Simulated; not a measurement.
The system is EuCo2P2.

```
Eu Co P
1.0
    -1.89076    1.89076    5.43496
     1.89076   -1.89076    5.43496
     1.89076    1.89076   -5.43496
Eu Co P
1 2 2
Direct
  0.00000 0.00000 0.00000
  0.25000 0.75000 0.50000
  0.75000 0.25000 0.50000
  0.35210 0.35210 0.00000
  0.64790 0.64790 0.00000
```

The cell is a database's computed one.

Base run:

| Quantity | Value |
| --- | --- |
| Program | unnamed code |
| Functional | PBE |
| Potentials or basis | built-in PAW |
| Cutoff | 420 eV (not typed: the program's choice for these potentials) |
| k mesh | 10 × 10 × 10 |
| Occupations | fermi-dirac, width 0.05 eV |
| Spin | collinear spin, ferrimagnetic start |
| Starting moments | [7.0, -1.0, 2.0, 0.0, 0.0] μB |

Its results: band gap on the k mesh none (metal or under the smearing width); pressure 1.3 GPa; net moment 7.82 μB per cell; site moments Eu +6.68; Co +0.47; P -0.02 μB; largest force 0.625 eV/Å.

The run is repeated on the same cell with these changes: spin from collinear spin, ferrimagnetic start to collinear spin, random start; moments at the start from [7.0, -1.0, 2.0, 0.0, 0.0] to [5.4, -1.9, 0.65, 0.0, 0.0]. What comes out?

Band gap on the k mesh none (metal or under the smearing width); pressure 1.4 GPa; net moment 5.94 μB per cell; site moments Eu +6.67; Co -0.45; P -0.03 μB; largest force 0.610 eV/Å.

Caveats: spin-orbit coupling is left out, which moves the levels of the heavy elements; without U or exact exchange the f levels are misplaced, which can close gaps and shift moments and volumes; the starting moments weren't kept.

Of two timed runs behind this (PBE single point; inputs of 5 atoms), the shorter needed 1.9 min of wall time and the longer 2 min, on 2 threads of Arm Neoverse N1. Launch command: `dft run input.yaml --threads 2 --pin off --max-ram 5632MiB --backend cpu --events-out ev --progress --plain --runs-dir out`. The hosts were shared with other jobs. The program was a development build.
